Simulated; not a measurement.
Runs of the program on NaBi. Symmetry: P4/mmm, No. 123, tetragonal system. Conventional cell: a = 3.405 Å, b = 3.405 Å, c = 4.867 Å, α = 90.00°, β = 90.00°, γ = 90.00°. Around Bi (site symmetry 4/mmm) lie 4 Bi at 3.41 Å and 8 Na at 3.42 Å. Around Na (site symmetry 4/mmm) lie 4 Na at 3.41 Å and 8 Bi at 3.42 Å. The cell is a database's computed one.

```tsv
task	level	cell	cutoff (eV)	smearing	pressure (GPa)
density of states	BLYP	as given	163	methfessel-paxton 0.2 eV	(a)
band structure	r2SCAN	as given	163	fermi-dirac 0.05 eV	0.0
relaxation of cell and atoms	PBEsol+D4	relaxed	-	fermi-dirac 0.05 eV	0.0
band structure	RPBE	as given	163	fermi-dirac 0.05 eV	2.1
```

Alike in all rows: potentials or basis all-electron LAPW, scalar-relativistic; no spin polarisation; k mesh 8 × 8 × 6; basis error allowed 0.001 eV/atom.

Question: Estimate the missing entries.

Answer: (a) 2.6.

Caveats: spin-orbit coupling is left out, which moves the levels of the heavy elements.

Runs at the PBE level aren't shown here.

Cost: 4 timed runs behind this (inputs of 2 atoms) took 9 to 29 s of wall time each, on one thread of Intel Xeon Platinum 8488C (Sapphire Rapids). Of these: RPBE band structure, 12 s; PBEsol+D4 cell relaxation, 29 s. This isn't a like-for-like benchmark. The hosts were shared, so the times are rough. The program was a development build.
